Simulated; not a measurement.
**Step by step: ZrB, relaxation of cell and atoms**

These are results of DFT, r2SCAN, all-electron LAPW, scalar-relativistic, not measurements.

Command: `dft run input.yaml --threads 1 --pin off --max-ram 2048MiB --backend cpu --events-out ev --progress --plain --runs-dir out` The run took 42 s on 1 thread of Arm Neoverse V2 (shared host).

```yaml
crystal:
  lattice:
    - [0.0, 2.3854164456, 2.3854164456]
    - [2.3854164456, 0.0, 2.3854164456]
    - [2.3854164456, 2.3854164456, 0.0]
  atoms:
    - { symbol: Zr, position: [0.0, 0.0, 0.0] }
    - { symbol: B, position: [0.5, 0.5, 0.5] }
kpoints:
  mp_grid: { grid: [12, 12, 12] }
scf:
  occupations: { method: fermi_dirac, width: 0.05 }
hamiltonian:
  xc: r2scan
  pseudopotentials: { kind: all_electron, lapw: { basis_error: 0.001 } }
output:
  forces: true
  stress: true
relax:
  f_tol: 0.005
  max_steps: 80
  cell: {}
```

Spin polarisation is left out, and whether a magnetic state lies lower isn't shown here.

The geometry is COD entry 9008776, unchecked; take it as a test cell. The listed cell was then made from it by scaling, straining or moving an atom.

Each frame lists the cell vectors (Å), then Cartesian positions (Å); symmetry keeps all forces zero. Free energies count from the first step, -98620.0631 eV.

The walk took 6 evaluations in all; steps that aren't listed are left out.

Step 1: E = 0.0 meV, P = 16.88 GPa

```
cell 0.0000 2.3854 2.3854 2.3854 0.0000 2.3854 2.3854 2.3854 0.0000
Zr    0.0000    0.0000    0.0000
B     2.3854    2.3854    2.3854
```

Step 2: E = -77.4 meV, P = -8.07 GPa

```
cell 0.0000 2.5014 2.5014 2.5014 0.0000 2.5014 2.5014 2.5014 0.0000
Zr    0.0000    0.0000    0.0000
B     2.5014    2.5014    2.5014
```

Step 3: E = -121.0 meV, P = -1.09 GPa

```
cell 0.0000 2.4614 2.4614 2.4614 0.0000 2.4614 2.4614 2.4614 0.0000
Zr    0.0000    0.0000    0.0000
B     2.4614    2.4614    2.4614
```

(1) How does the relaxation end?

## Answers

(1) It converges, with a = 4.912 Å, b = 4.912 Å, c = 4.912 Å, α = 90.00°, β = 90.00°, γ = 90.00° (conventional cell, space group Fm-3m). The last solve (on a basis chosen afresh for the final cell, so its energy is not quite comparable) gives E = -121.6 meV, P = 0.00 GPa:
```
cell 0.0000 2.4559 2.4559 2.4559 0.0000 2.4559 2.4559 2.4559 0.0000
Zr    0.0000    0.0000    0.0000
B     2.4559    2.4559    2.4559
```
